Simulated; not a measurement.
# Electric field gradients in KMg₃AlSi₃O₁₀F₂

The cell is a Materials Project structure (computed, not necessarily an observed phase), taken as it stands.

```xyz
20
Lattice="5.2945 0.0000 0.0000 2.6443 4.5877 0.0000 0.8489 1.5522 10.0018" Properties=species:S:1:pos:R:3 pbc="T T T"
K     2.1767    3.8427    9.8019
Mg    5.6892    3.8454    5.0611
Mg    3.0751    2.2848    5.0535
Mg    0.4393    0.7944    5.0513
Al    4.8262    5.3703    7.7520
Si    4.8288    2.3103    7.7922
Si    3.9696    0.7670    2.2780
Si    3.9592    3.8176    2.2796
O     8.5615    5.8430    8.3456
O     2.6571    4.6166    1.6892
O     4.8293    5.3691    6.0047
O     4.8293    2.3067    6.1277
O     3.9797    0.7825    3.8859
O     3.9445    3.8093    3.8870
O     3.3706    1.8973    8.3466
O     5.1995    3.7821    8.3404
O     5.3024    4.5583    1.7068
O     3.9292    2.2929    1.6831
F     2.1881    3.8399    5.9430
F     6.5735    2.3388    3.9889
```

Atom numbers follow the list; atoms alike are taken as one site, whose name carries the number of the first.

Method: Kohn–Sham DFT, PBE, plane waves and PAW, scalar-relativistic, 420 eV cutoff, Γ-centred 5×5×3 k-points, Fermi–Dirac smearing 0.02 eV.

V_zz is the principal component of the electric field gradient with the largest magnitude, η = (V_xx − V_yy)/V_zz and C_Q = eQV_zz/h.

K-41: I = 3/2, Q = 73.40 mb; ²⁵Mg: I = 5/2, Q = 199.4 mb; ²⁷Al: I = 5/2, Q = 146.6 mb; ¹⁷O: I = 5/2, Q = -25.58 mb. Nuclear quadrupole moments: year-2017 set (Pyykkö).

Question: Give the quadrupolar parameters of the distinct sites.

Answer: 

```
site  atoms (order as listed)                                                                          first shell  V_xx, V_yy, V_zz (10²¹ V/m²)     η  C_Q (MHz)
   K                        1                                          3 O at 2.70–2.71 Å; also 9 O at 3.21–3.36 Å            -0.40, -0.46, 0.86  0.07       1.52
 Mg2                        2                                               4 O at 1.99–2.14 Å, 2 F at 2.00–2.05 Å            0.064, 1.01, -1.07  0.88      -5.18
 Mg3                        3                                               4 O at 1.99–2.11 Å, 2 F at 2.00–2.09 Å             0.15, 1.10, -1.25  0.76      -6.03
 Mg4                        4                                               4 O at 1.99–2.14 Å, 2 F at 1.99–2.05 Å            0.031, 1.24, -1.27  0.95      -6.12
  Al                        5                                                                   4 O at 1.73–1.75 Å          -0.062, -0.089, 0.15  0.18      0.537
 Si6                        6                                                                   4 O at 1.61–1.66 Å            -0.74, -0.75, 1.49  0.00          –
 Si7                        7                                                                   4 O at 1.61–1.64 Å             0.55, 0.63, -1.18  0.06          –
 Si8                        8                                                                   4 O at 1.61–1.64 Å             0.56, 0.64, -1.19  0.07          –
  O9                        9       1 Si at 1.61 Å, 1 Al at 1.73 Å, angle 132°; also 1 K at 2.70 Å, 1 Mg at 3.33 Å            -1.86, -3.72, 5.57  0.33      -3.45
 O10                       10                                  2 Si at 1.64 Å, angle 138°; also 2 K at 3.23–3.28 Å            -3.99, -5.18, 9.17  0.13      -5.67
 O11                       11                                                       1 Al at 1.75 Å, 3 Mg at 1.99 Å            -0.73, -0.79, 1.52  0.04     -0.938
 O12                       12                                                       1 Si at 1.66 Å, 3 Mg at 2.06 Å            -2.51, -2.60, 5.11  0.02      -3.16
 O13                       13                                                  1 Si at 1.61 Å, 3 Mg at 2.11–2.14 Å            -2.35, -2.57, 4.92  0.05      -3.04
 O14                       14                                                  1 Si at 1.61 Å, 3 Mg at 2.10–2.14 Å            -2.34, -2.57, 4.91  0.05      -3.04
 O15                       15  1 Si at 1.61 Å, 1 Al at 1.73 Å, angle 132°; also 2 K at 2.71–3.35 Å, 1 Mg at 3.33 Å            -1.84, -3.72, 5.56  0.34      -3.44
 O16                       16       1 Si at 1.61 Å, 1 Al at 1.73 Å, angle 132°; also 1 K at 2.70 Å, 1 Mg at 3.32 Å            -1.88, -3.71, 5.59  0.33      -3.46
 O17                       17                                  2 Si at 1.64 Å, angle 139°; also 2 K at 3.24–3.28 Å            -4.03, -5.22, 9.24  0.13      -5.72
 O18                       18                                  2 Si at 1.64 Å, angle 137°; also 2 K at 3.21–3.29 Å            -3.97, -5.17, 9.14  0.13      -5.65
 F19                       19                                                                  3 Mg at 1.99–2.00 Å             1.21, 1.33, -2.54  0.05          –
 F20                       20                                                                  3 Mg at 2.05–2.09 Å             0.68, 1.03, -1.71  0.20          –
```

At K, F19 and F20 V_zz stands upright on the plane through its three neighbours (within 8°) in each case. At O9, O15 and O16 V_zz points along the shorter of its two bonds, to Si (within 12°) in each case. At O10, O17 and O18 V_zz runs parallel to the line that joins its two neighbours (within 1°) in each case.

Si, F have no stable isotope with a ground-state quadrupole moment in the table, so no C_Q is given.

At this cell the principal stresses reach 5 GPa in size with PBE, which can matter for small gradients. The largest force is 0.4 eV/Å, so the atoms aren't at the calculated equilibrium and relaxing them would move these values. Where η is near 1 the sign of V_zz means little.

The run behind this (20 atoms in its input) took 54 s on one thread of Intel Xeon 6975P-C (Granite Rapids). The command was `dft run input.yaml --threads 1 --pin off --max-ram 2560MiB --backend cpu --events-out ev --progress --plain --runs-dir out`. The host was shared, and the program was a development build.
